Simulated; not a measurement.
Slab: WS2, a slab with vacuum.

```
CELL_PARAMETERS angstrom
3.18321 0.00000 0.00000
-1.59160 2.75674 0.00000
0.00000 0.00000 23.66876
ATOMIC_POSITIONS crystal
W 0.66667 0.33333 0.36268
W 0.33333 0.66667 0.63732
S 0.66667 0.33333 0.70318
S 0.33333 0.66667 0.42856
S 0.66667 0.33333 0.57144
S 0.33333 0.66667 0.29682
```

Base run:

* Program: an electronic-structure code
* Functional: r2SCAN
* Potentials or basis: all-electron LAPW, scalar-relativistic
* Cutoff: 259 eV (chosen from the basis error)
* Basis error allowed: 0.002 eV/atom
* k mesh: 10 × 10 × 2
* Occupations: fermi-dirac, width 0.05 eV
* Spin: no spin polarisation

Its results: band gap on the k mesh 1.76 eV, indirect (least direct gap 2.25 eV); largest force 0.009 eV/Å.

Question: The run is repeated on the same cell with these changes: functional from r2SCAN to PBEsol. What comes out?

Answer: Band gap on the k mesh 1.65 eV, indirect (least direct gap 2.12 eV); largest force 0.113 eV/Å.

r2SCAN gives the wider gap, since meta-GGAs in the generalised Kohn-Sham scheme recover part of the derivative discontinuity.

Caveats: spin-orbit coupling is left out, which moves the levels of the heavy elements.

A k mesh can miss the band edges.

Wall-clock times with 6 atoms in the input: PBEsol band structure, 58 s; r2SCAN band structure, 61 s. They ran on 4 threads of Arm Neoverse V1. The times give a sense of scale, and aren't a controlled comparison. The hosts were shared, and the program was a development build.
